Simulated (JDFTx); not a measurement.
# NbAl3 (I4/mmm) in JDFTx: Wannier functions with PBEsol+D3

Aim: the Wannier functions of NbAl3 with PBEsol+D3.

Everything below comes from runs of JDFTx 1.7.0 (patched build). Logs are shortened: lines on timing, memory, paths and dates and some standing lists are left out, and cuts for length are marked. The log counts tension as positive stress, the text compression.

**1. Starting point**

The structure is tetragonal, space group I4/mmm (No. 139). Conventional cell: a = 3.834 Å, b = 3.834 Å, c = 8.585 Å, α = 90.00°, β = 90.00°, γ = 90.00°. Nb (site symmetry 4/mmm) has 12 Al at 2.71 to 2.88 Å as nearest neighbours. Around Al (site symmetry -4m2) lie 8 Al at 2.71 to 2.88 Å and 4 Nb at 2.88 Å. Al (site symmetry 4/mmm) has 4 Nb at 2.71 Å and 8 Al at 2.88 Å as nearest neighbours.

The cell comes from a database or a generator and needn't be the stable form of this composition.

**2. Wannier functions, PBEsol+D3**

wannier.in reads:

```
lattice \
   -1.9169829227     1.9169829227     1.9169829227 \
    1.9169829227    -1.9169829227     1.9169829227 \
    4.2924503537     4.2924503537    -4.2924503537
latt-scale 1.889726124626 1.889726124626 1.889726124626
coords-type Lattice
ion Nb     0.0000000000     0.0000000000     0.0000000000 1
ion Al     0.2500000000     0.7500000000     0.5000000000 1
ion Al     0.7500000000     0.2500000000     0.5000000000 1
ion Al     0.5000000000     0.5000000000     0.0000000000 1

ion-species pseudo/Nb.upf
ion-species pseudo/Al.upf
elec-cutoff 41 328
elec-ex-corr gga-PBEsol
van-der-waals D3
kpoint-folding 5 5 5
elec-smearing Fermi 0.0018374661
elec-n-bands 43
forces-output-coords Cartesian

wannier-initial-state run.$VAR
wannier-dump-name wannier.$VAR
wannier localizationMeasure FiniteDifference addAtomicOrbitals yes ignorePtillGroup 12 projectionThresholds 0.1 0.9 saveWfnsRealSpace no
wannier-minimize nIterations 1000 energyDiffThreshold 1e-6
```

Potentials or basis: unnamed-code-NC-SR-PBE with smoothed tails.

Command:

```
wannier -c 1 -i wannier.in -o wannier.out
```

Log:

```text
[... set-up lines left out ...]
WannierMinimize: Iter:   1  Omega:  1.875659028753162e+02  |grad|_K:  4.088e+00  alpha:  1.000e+00  linmin: -2.077e-01
WannierMinimize: Iter:   2  Omega:  1.804862305386528e+02  |grad|_K:  3.457e+00  alpha:  1.000e+00  linmin:  1.463e-01
WannierMinimize: Iter:   3  Omega:  1.773236969903897e+02  |grad|_K:  1.563e+00  alpha:  1.000e+00  linmin: -3.220e-01
WannierMinimize: Iter:   4  Omega:  1.763852840883388e+02  |grad|_K:  8.388e-01  alpha:  1.000e+00  linmin: -3.448e-01
WannierMinimize: Iter:   5  Omega:  1.760625425669354e+02  |grad|_K:  6.762e-01  alpha:  1.000e+00  linmin: -2.990e-02
WannierMinimize: Iter:   6  Omega:  1.759318537430903e+02  |grad|_K:  4.642e-01  alpha:  1.000e+00  linmin:  7.595e-02
WannierMinimize: Iter:   7  Omega:  1.758792433003378e+02  |grad|_K:  2.590e-01  alpha:  1.000e+00  linmin: -5.239e-01
WannierMinimize: Iter:   8  Omega:  1.758451041232508e+02  |grad|_K:  1.836e-01  alpha:  1.000e+00  linmin: -3.218e-01
WannierMinimize: Iter:   9  Omega:  1.758258428551313e+02  |grad|_K:  2.010e-01  alpha:  1.000e+00  linmin: -5.693e-02
[... 14 further cycles ...]
WannierMinimize: Iter:  24  Omega:  1.757883776926222e+02  |grad|_K:  1.125e-02  alpha:  1.000e+00  linmin: -1.531e-01
WannierMinimize: Iter:  25  Omega:  1.757883270762681e+02  |grad|_K:  8.815e-03  alpha:  1.000e+00  linmin: -9.096e-02
WannierMinimize: Iter:  26  Omega:  1.757882968122639e+02  |grad|_K:  7.481e-03  alpha:  1.000e+00  linmin: -1.894e-01
WannierMinimize: Iter:  27  Omega:  1.757882732321873e+02  |grad|_K:  4.677e-03  alpha:  1.000e+00  linmin: -3.965e-01
WannierMinimize: Iter:  28  Omega:  1.757882616465895e+02  |grad|_K:  6.448e-03  alpha:  1.000e+00  linmin:  1.149e-01
WannierMinimize: Iter:  29  Omega:  1.757882545236235e+02  |grad|_K:  2.780e-03  alpha:  1.000e+00  linmin:  1.363e-01
WannierMinimize: Iter:  30  Omega:  1.757882526304854e+02  |grad|_K:  1.744e-03  alpha:  1.000e+00  linmin: -5.691e-01
WannierMinimize: Iter:  31  Omega:  1.757882502740555e+02  |grad|_K:  1.347e-03  alpha:  1.000e+00  linmin: -1.967e-01
WannierMinimize: Iter:  32  Omega:  1.757882497245886e+02  |grad|_K:  2.644e-03  alpha:  1.000e+00  linmin:  1.682e-01
WannierMinimize: Iter:  33  Omega:  1.757882488656443e+02  |grad|_K:  9.643e-04  alpha:  1.000e+00  linmin: -6.063e-01
WannierMinimize: Converged (|Delta Omega|<1.000000e-06 for 2 iters).

Optimum spread:
	Omega:  1.757882488656443e+02
	OmegaI: 1.250537976948876e+02

Centers in lattice coords:
	[ 4.32741e-07 6.98753e-08 4.59345e-07 ] spread: 24.5169 bohr^2
	[ 1.88267e-09 2.48498e-09 4.59253e-09 ] spread: 5.97587 bohr^2
	[ 1.8452e-09 7.28006e-10 2.23385e-09 ] spread: 5.81453 bohr^2
	[ 1.35354e-09 1.0463e-09 1.42636e-11 ] spread: 5.55138 bohr^2
	[ 5.25061e-10 1.46739e-09 1.69146e-09 ] spread: 5.81453 bohr^2
	[ 3.92042e-09 -9.04217e-10 2.94133e-09 ] spread: 5.63784 bohr^2
	[ 0.25 0.75 0.5 ] spread: 6.70302 bohr^2
	[ 0.251996 0.751996 0.5 ] spread: 11.6824 bohr^2
	[ 0.25 0.75 0.5 ] spread: 10.4249 bohr^2
	[ 0.248004 0.748004 0.5 ] spread: 11.6824 bohr^2
	[ 0.75 0.25 0.5 ] spread: 6.70302 bohr^2
	[ 0.748004 0.248004 0.5 ] spread: 11.6824 bohr^2
	[ 0.75 0.25 0.5 ] spread: 10.4249 bohr^2
	[ 0.751996 0.251996 0.5 ] spread: 11.6824 bohr^2
	[ 0.5 0.5 -1.29486e-07 ] spread: 6.51065 bohr^2
	[ 0.5 0.5 1.2412e-07 ] spread: 11.926 bohr^2
	[ 0.5 0.5 4.43022e-09 ] spread: 11.1293 bohr^2
	[ 0.5 0.5 9.846e-08 ] spread: 11.926 bohr^2
Dumping 'wannier.mlwfH' ... done. Relative discarded imaginary part: 1.840398e-07
Done!
```

It took 7.5 s on 1 thread of Arm Neoverse V2, shared host; peak memory 0.17 GiB.

What came out:

* Total Wannier spread: 49.23 Å² over 18 functions

Wannier centres (Å) and spreads (Å²):
```csv
function,x,y,z,spread
1,0.000,0.000,0.000,6.865
2,0.000,0.000,0.000,1.673
3,0.000,0.000,0.000,1.628
4,0.000,0.000,0.000,1.554
5,0.000,0.000,0.000,1.628
6,0.000,0.000,0.000,1.579
7,1.917,0.000,2.146,1.877
8,1.917,0.000,2.163,3.271
9,1.917,0.000,2.146,2.919
10,1.917,0.000,2.129,3.271
11,0.000,1.917,2.146,1.877
12,0.000,1.917,2.129,3.271
13,0.000,1.917,2.146,2.919
14,0.000,1.917,2.163,3.271
15,0.000,0.000,4.293,1.823
16,0.000,0.000,4.292,3.340
17,0.000,0.000,4.293,3.116
18,0.000,0.000,4.292,3.340
```

Caveat: the k mesh is coarse (spacing up to 0.46 Å⁻¹), so the values aren't converged; from symmetric atomic orbitals the minimisation can stall on a saddle, with spreads up to half too large.
